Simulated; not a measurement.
Input and command of a calculation (plane waves; scalar-relativistic PAW potentials unless the input names others):

```yaml
crystal:
  lattice:
    - [-1.6842302805, 1.6844291479, 2.1674907473]
    - [1.6842302805, -1.6844291479, 2.1674907473]
    - [1.6842302805, 1.6844291479, -2.1674907473]
  atoms:
    - { symbol: Sn, position: [0.0, 0.0, 0.0] }
basis:
  ecutwfc: 420
kpoints:
  mp_grid: { grid: [24, 24, 24], kspacing: 0.3 }
hamiltonian:
  xc: pbe
  dispersion: d3bj
scf:
  occupations: { method: gaussian, width: 0.15 }
  max_iter: 80
output:
  forces: true
  eigenvalues: true
  stress: true
```

```bash
dft run input.yaml --threads 2 --pin off --max-ram 5120MiB --backend cpu --events-out ev --progress --plain --runs-dir out
```

Q: What is wrong with this input?

A: The program refuses it, because of a mesh typed together with a spacing (kpoints.mp_grid.kspacing: not typed → 0.3). Without that key it is accepted.

Abridged log:
```
Error: invalid value for `kpoints.mp_grid.kspacing`: mutually exclusive with `grid` — set one or the other
```